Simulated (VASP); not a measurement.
# ZrSe₂: core levels, initial state, 5 variants

ZrSe₂, P-3m1 (no. 164), 3 atoms in the cell. PBE, core levels, initial state; PAW potentials Zr_sv, Se (PBE set).

| Cell | Core level of Se (eV) | Core level of Zr (eV) | Time (s) |
|---|---|---|---|
| strain = -0.02 | 46.85 | 169.76 | 6.9 |
| strain = -0.01 | 46.80 | 169.74 | 6.0 |
| as given | 46.75 | 169.72 | 8.5 |
| strain = 0.01 | 46.71 | 169.72 | 6.4 |
| strain = 0.02 | 46.73 | 169.76 | 7.1 |

Limits: Levels are depths of Zr 3d, Se 3d below the valence top; the strain is along z alone, with the lattice in the plane and the fractional coordinates held.

## Input of the first row

INCAR:
```
  GGA = PE
  PREC = Accurate
  ENCUT = 350
  EDIFF = 1E-7
  LREAL = False
  LASPH = True
  ALGO = Normal
  NELM = 120
  LWAVE = False
  LCHARG = False
  ISMEAR = 0
  SIGMA = 0.02
  KPAR = 2
  ICORELEVEL = 1
```

KPOINTS:
```
k-points
0
Gamma
  7 7 4
```

POSCAR:
```
ZrSe2
1.0
    3.7980000000      0.0000000000      0.0000000000
   -1.8990000000      3.2891644836      0.0000000000
    0.0000000000      0.0000000000      6.0681600000
Zr Se
1 2
Direct
    0.0000000000      0.0000000000      0.0000000000
    0.6666666667      0.3333333333      0.7500000000
    0.3333333333      0.6666666667      0.2500000000
```

Commands:
```
cat potpaw_PBE.64/Zr_sv/POTCAR potpaw_PBE.64/Se/POTCAR > POTCAR
mpirun -np 2 vasp_std > vasp.out
```

VASP 6.6.1 took 6.9 s on 2 cores (Intel Xeon 6975P-C (Granite Rapids)), a shared host.
